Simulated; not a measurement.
## Two inputs for K₂SnH₁₂N₆

This input was run with an electronic-structure code:

```yaml
crystal:
  lattice:
    - [3.2707219088, 1.8883521745, 6.7054034198]
    - [-3.2707219088, 1.8883521745, 6.7054034198]
    - [0.0, -3.776704349, 6.7054034198]
  atoms:
    - { symbol: K, position: [0.81955, 0.81955, 0.81955] }
    - { symbol: K, position: [0.18045, 0.18045, 0.18045] }
    - { symbol: Sn, position: [0.0, 0.0, 0.0] }
    - { symbol: H, position: [0.716811, 0.314626, 0.74176] }
    - { symbol: H, position: [0.74176, 0.716811, 0.314626] }
    - { symbol: H, position: [0.314626, 0.74176, 0.716811] }
    - { symbol: H, position: [0.283189, 0.685374, 0.25824] }
    - { symbol: H, position: [0.25824, 0.283189, 0.685374] }
    - { symbol: H, position: [0.685374, 0.25824, 0.283189] }
    - { symbol: H, position: [0.542565, 0.32882, 0.008729] }
    - { symbol: H, position: [0.008729, 0.542565, 0.32882] }
    - { symbol: H, position: [0.32882, 0.008729, 0.542565] }
    - { symbol: H, position: [0.457435, 0.67118, 0.991271] }
    - { symbol: H, position: [0.991271, 0.457435, 0.67118] }
    - { symbol: H, position: [0.67118, 0.991271, 0.457435] }
    - { symbol: "N", position: [0.665939, 0.205001, 0.926305] }
    - { symbol: "N", position: [0.926305, 0.665939, 0.205001] }
    - { symbol: "N", position: [0.205001, 0.926305, 0.665939] }
    - { symbol: "N", position: [0.334061, 0.794999, 0.073695] }
    - { symbol: "N", position: [0.073695, 0.334061, 0.794999] }
    - { symbol: "N", position: [0.794999, 0.073695, 0.334061] }
kpoints:
  mp_grid: { grid: [5, 5, 5] }
scf:
  occupations: { method: fermi_dirac, width: 0.02 }
hamiltonian:
  xc: pbe
  pseudopotentials: { kind: paw }
output:
  forces: true
  stress: true
  populations: true
  efg:
    quadrupole_moments_barn: { K: 0.0603, Sn: -0.132, H: 0.00285783, "N": 0.02044 }
    contact_densities: true
basis:
  ecutwfc: "600 eV"
```

The quadrupole moment typed for Sn is that of the 23.9 keV Mössbauer state of ¹¹⁹Sn; the ground state has I = 1/2 and no quadrupole moment.

It converged. Of its output the block on the nuclei alone is shown, without the SCF iterations, energies, forces and stress (one atom of each set):

```
--- PAW observables at the nuclei: V_zz in 10²¹ V/m², potentials from the cell's mean, atoms counted from 1 ---
  atom   1  K  V_zz =    -1.048439   η = 0.0000   by run symmetry: allowed   C_q = -1.5287 MHz
            electrostatic potential = -2062.075592 V   contact ρ = 34767.299761 e/Å³
  atom   3  Sn V_zz =    +1.147075   η = 0.0000   by run symmetry: allowed   C_q = -3.6612 MHz
            electrostatic potential = -8165.023688 V   contact ρ = 1236269.139380 e/Å³
  atom   4  H  V_zz =    +3.527491   η = 0.0937   by run symmetry: allowed   C_q = +0.2438 MHz
            electrostatic potential = -36.439028 V   contact ρ = 3.189391 e/Å³
  atom  10  H  V_zz =    +3.580591   η = 0.0804   by run symmetry: allowed   C_q = +0.2474 MHz
            electrostatic potential = -36.403424 V   contact ρ = 3.213468 e/Å³
  atom  16  N  V_zz =    -6.097624   η = 0.7061   by run symmetry: allowed   C_q = -3.0137 MHz
            electrostatic potential = -509.293327 V   contact ρ = 1413.874783 e/Å³
```

(1) Can these gradients be trusted, and how do they compare with a run on standard settings?

Answers

(1) They agree with the standard run. Against the standard input the change is `basis.ecutwfc`: not typed → 600 eV. A site carries the number of its first atom; V_zz in 10²¹ V/m².

| site | atom | V_zz standard | η standard | V_zz here | η here |
| --- | --- | --- | --- | --- | --- |
| K | 1 | -1.05 | 0.00 | -1.05 | 0.00 |
| Sn | 3 | 1.15 | 0.00 | 1.15 | 0.00 |
| H4 | 4 | 3.56 | 0.09 | 3.53 | 0.09 |
| H10 | 10 | 3.61 | 0.08 | 3.58 | 0.08 |
| N | 16 | -6.10 | 0.71 | -6.10 | 0.71 |

No V_zz moves by more than 0.03. In per cent, |V_zz| changes by 0 on K, -1 on Sn, -1 on H, 0 on N (all sites that start above 0.5). SCF iterations: 7 and 7.

On the reference run: Without spin–orbit coupling (the program notes it for Sn) the gradients can shift by some per cent, and by up to a factor of two, as the program warns.

Run times: of two timed runs behind this (inputs of 21 atoms), the shorter took 30 s of wall time and the longer 51 s, on one thread of Arm Neoverse V1. Launch command: `dft run input.yaml --threads 1 --pin off --max-ram 2560MiB --backend cpu --events-out ev --progress --plain --runs-dir out`. The hosts were shared, and the program was a development build.
